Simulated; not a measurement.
## Si: Lu on a Si site

Level of theory: PBE, collinear spin where a state has unpaired electrons to hold, scalar-relativistic; plane waves to 420 eV (PAW set soft_2), k-mesh 2×2×2 shifted by half a step.

The relaxed host crystal (Kohn–Sham gap 0.61 eV over the whole zone):

```
Si
1.0
     0.00000    2.73505    2.73505
     2.73505    0.00000    2.73505
     2.73505    2.73505    0.00000
Si
2
Cartesian
  1.3675 1.3675 1.3675
  0.0000 0.0000 0.0000
```

Supercell of 32 atoms, rows of the matrix [[-1,3,-1],[3,-1,-1],[-1,-1,-1]] times the cell vectors; Lu on a Si site at (0.250, 0.250, 0.250) in fractions of the cell above. Atoms are relaxed at the host's cell; charged cells sit in a uniform background.

Distances from the Lu atom (Å), by shell of the perfect crystal:

```csv
shell,perfect crystal,charge 0,charge -1
4 Si,2.37,2.69,2.66
```

```csv
charge,moment of the cell (μB),moment on Lu (μB),4f electrons on Lu,gap of the cell on the mesh (eV),carriers
0,1.00,0.09,14.0,0.00,in a band of the host or near its edge
-1,0.00,0.00,–,0.66,none in the bands
```

On this mesh the host's own supercell has a gap of 1.39 eV.

What do these numbers say about the valence and the carriers?

At charge 0 a carrier lies in a band of the host or at its edge (levels aligned by the semicore states), so it isn't shown to be bound to the defect (semilocal functionals spread carriers too far and can miss a bound one), and no level is taken from that state.

No formation energy is given, since the neutral cell holds a carrier in a band.

Caveats: semilocal functionals make gaps too small, which shifts levels too; small supercell, so energies and levels can be off by tenths of an eV; the atoms kept the symmetry of the start, so a distorted state could lie lower.

The numbers fit trivalent Lu acting as a single acceptor. The filled 4f shell alone doesn't settle the valence, since Lu keeps it whether or not its outer electrons are given up. The stronger evidence is the electron count: Lu brings three valence electrons to a site that needs four, leaving one hole in the neutral cell. Only 0.09 of the 1.00 μB moment sits on Lu, so the spin belongs mainly to Si-derived valence states rather than to an open 4f or 5d shell. One added electron fills the hole and restores a gap.

That gap, 0.66 eV against 1.39 eV for the host supercell, suggests that Lu and the strained bonds around it perturb the band-edge states or add a level between them; the gap alone can't tell which. The neighbours move outward from 2.37 to 2.69 Å because Lu is much larger than Si. The slight contraction on charging probably reflects the filling of a weakly Lu–Si bonding state. Whether Lu prefers this site to an interstitial one remains open.

Timing: 6 of the runs behind this took 0.81 to 38 s of wall time each (median 2.7 s), on 8 threads of Arm Neoverse V2. For example: PBE cell relaxation (2 atoms), 0.9 s; PBE phonon run, 2.3 s; PBE single point (32 atoms), 3.1 s; PBE relaxation (2 runs, 32 atoms), 13 to 38 s each. Launch command: `dft run input.yaml --threads 8 --pin off --max-ram 16384MiB --backend cpu --events-out ev --progress --plain --runs-dir out`. Each time covers all that its run computed. The machines were shared with other jobs. The program was a development build.
